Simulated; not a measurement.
# VH$_{2}$: all-electron results

```yaml
crystal:
  lattice:
    - [0.00000, 2.13550, 2.13550]
    - [2.13550, 0.00000, 2.13550]
    - [2.13550, 2.13550, 0.00000]
  atoms:
    - { symbol: V, position: [0.00000, 0.00000, 0.00000] }
    - { symbol: H, position: [0.25000, 0.25000, 0.25000] }
    - { symbol: H, position: [0.75000, 0.75000, 0.75000] }
```

Atoms are numbered in the order listed.

The geometry is COD entry 1538936, unchecked; take it as a test cell.

Methods: DFT, PBE, all-electron LAPW, scalar-relativistic; DFT, PBE, PAW with the program's default frozen-core files, scalar-relativistic.

For LAPW: a Γ-centred 13×13×13 k mesh, Fermi–Dirac smearing of 0.08 eV, basis error target 1 meV/atom, spin-polarised from start moments V1 1.5 μB (the moments died away, and the run ended non-magnetic). PAW takes a cutoff of 420 eV at this cell. The runs share mesh, smearing and spin set-up. Values come from LAPW unless marked.

```json
{"Bader charges (from the PAW run)": "V1 +1.20, H2 -0.60 e", "Density of states at the Fermi level (0.2 eV bin)": "1.48 states/eV per cell", "Band gap": "none: bands cross the Fermi level, a metal", "Volume per atom": "6.49 Å³"}
```

Task: Give the computed value. Löwdin charges (with 0.09 e of the cell spilling out of the atomic basis, so their sizes and signs hang on that basis).

Result: V1 0.52, H2 -0.21 e.

Task: Pressure at this cell: what does the calculation give?

Result: -6.82 GPa.

Run times: of two timed runs behind this (inputs of 3 atoms), the shorter took 15 s of wall time and the longer 21 s, on one thread (processor not recorded). The program was a development build.
